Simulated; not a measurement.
Runs of the program on Mo2C. The structure is trigonal, space group P-3m1 (No. 164). Conventional cell: a = 3.056 Å, b = 3.056 Å, c = 4.639 Å, α = 90.00°, β = 90.00°, γ = 120.00°. Around Mo (site symmetry 3m) lie 3 C at 2.11 Å. C (site symmetry -3m) is surrounded by 6 Mo at 2.11 Å. The cell comes from a database or a generator and needn't be the stable form of this composition.

```tsv
task	level	cutoff (eV)	pressure (GPa)	V0 of scaled cells (Å³/atom)	B0 (GPa)	largest force (eV/Å)
equation of state	LDA	-	-	12.09	333	-
band structure	LDA	303	-10.5	-	-	(c)
band structure	r2SCAN	303	-0.3	-	-	(a)
equation of state	r2SCAN	-	-	12.49	311	-
band structure	PBEsol	303	-5.8	-	-	(b)
```

Alike in all rows: potentials or basis all-electron LAPW, scalar-relativistic; no spin polarisation; cell as given; k mesh 10 × 10 × 6; smearing fermi-dirac 0.05 eV; basis error allowed 0.002 eV/atom.

Problem. Fill in the values left out.

Solution. (a) 0.05; (b) 0.12; (c) 0.23.

Caveats: the cell was scaled at fixed shape and fractional positions, which overstates the stiffness of a crystal with free parameters, most of all of layers and chains (some runs).

Wall time of the runs with 3 atoms in the input: LDA band structure, 18 s; PBEsol band structure, 18 s; r2SCAN band structure, 20 s; LDA equation of state, 1.7 min; r2SCAN equation of state, 1.9 min. They ran on 2 threads of Arm Neoverse V2. Each time covers all that its run computed. The hosts were shared, and the program was a development build.
